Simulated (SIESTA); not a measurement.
**K2Se: equation of state with PBEsol**

Crystal: K2Se.

```
Se K
1.0
     0.00000    3.83800    3.83800
     3.83800    0.00000    3.83800
     3.83800    3.83800    0.00000
Se K
1 2
Direct
  0.00000 0.00000 0.00000
  0.75000 0.75000 0.75000
  0.25000 0.25000 0.25000
```

```
Program             : SIESTA 5.4.2
Task                : equation of state
Functional          : PBEsol
Potentials or basis : PseudoDojo 0.4 standard (PBEsol files)
Basis               : DZP (energy shift 0.003 Ry; two zetas on semicore shells; d shell added on K)
Grid cutoff         : 800 Ry
Energy shift        : 0.003 Ry
k mesh              : 6 × 6 × 6
Occupations         : fermi-dirac, width 0.05 eV
Spin                : no spin polarisation
```

```json
{"Equilibrium volume": "36.87 Å³/atom", "Bulk modulus": "17.8 GPa", "Pressure derivative of the bulk modulus": "3.4"}
```

Energy against volume, from the lowest point:
```csv
volume (Å³/atom),energy (meV/atom)
35.428,3.33
36.182,0.74
36.936,0.00
37.690,0.99
38.444,3.52
39.197,7.47
39.951,12.75
```

All runs of the series together: 12 min on 1 thread of Intel(R) Xeon(R) Platinum 8259CL CPU @ 2.50GHz (Skylake/Cascade Lake) (shared host).

Caveat: the basis of atomic orbitals isn't converged, which shifts pressures, moduli and gaps.
